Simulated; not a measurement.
# AlPO4: a ladder of calculations

Cell of run 1: a structure deposited in the COD.

Space group P3_121 (No. 152); a = 4.9410, c = 10.9500 Å, γ = 120.00°.

| site | Wyckoff | site symmetry | x | y | z |
| --- | --- | --- | --- | --- | --- |
| Al | 3a | .2. | 0.5000 | 0.0000 | 0.3333 |
| P | 3b | .2. | 0.5000 | 0.0000 | 0.8333 |
| O7 | 6c | 1 | 0.2750 | 0.4060 | 0.1180 |
| O13 | 6c | 1 | 0.2750 | 0.4060 | 0.6000 |

One atom of each set is listed.

Relaxed positions (PBE, cell held):

Al (0.4624, 0.0000, 0.3333)
P (0.4623, 0.0000, 0.8333)
O7 (0.2646, 0.4110, 0.1196)
O13 (0.2991, 0.4130, 0.6055)

All runs are DFT with the program (plane waves and PAW, scalar-relativistic unless spin–orbit coupling is named, Γ-centred meshes, Fermi–Dirac smearing where given) in this cell.

Run 1: PBE, atoms as given; 420 eV, 5×5×2 k-points, smearing 0.02 eV.
Run 2: PBE, atoms relaxed; 420 eV, 5×5×2 k-points, smearing 0.02 eV.
Run 3: r2SCAN, at the relaxed atoms; 500 eV, 5×5×2 k-points, smearing 0.02 eV.

(1) What does each run give, and what moves the gradients most?

Answers

(1) 

| run | Al V_zz (η) | P V_zz (η) | O7 V_zz (η) | O13 V_zz (η) |
| --- | --- | --- | --- | --- |
| 1 | -6.09 (0.51) | -6.31 (0.70) | 12.61 (0.21) | 9.14 (0.26) |
| 2 | 1.01 (0.37) | 0.44 (0.89) | 10.57 (0.16) | 10.63 (0.22) |
| 3 | 0.97 (0.36) | 0.43 (0.93) | 10.63 (0.15) | 10.70 (0.21) |

V_zz in 10²¹ V/m². Against run 1, the gradient tensors on these sites move by at most 6.24 in run 2 (P), 6.26 in run 3 (P). Taken one at a time, the positions of the atoms (as given or relaxed) move the tensors on these sites by up to 6.24 (largest principal value of the change, on P), the functional (r2SCAN with its higher cutoff) by 0.17 (O7). On some sites the largest principal value moves to another axis from run to run, and the sign of V_zz can flip with it.

The database positions were far from equilibrium, so the relaxed structure may not be the compound's real one. With these PAW files V_zz is typically within 2 to 3 % of all-electron values, but misses above 10 % occur on Al. In runs 1, 3 the atoms aren't at the calculated equilibrium (largest force 8.7, 0.45 eV/Å). Run 1: The database positions are far from the calculated equilibrium, so these values describe the entry as written and may be far from the real compound's.

Run times: 3 timed runs behind this (inputs of 18 atoms) took 40 s to 2.8 min of wall time each, on one thread of Intel Xeon Platinum 8488C (Sapphire Rapids). Launch command: `dft run input.yaml --threads 1 --pin off --max-ram 2560MiB --backend cpu --events-out ev --progress --plain --runs-dir out`. The hosts were shared, and the program was a development build.
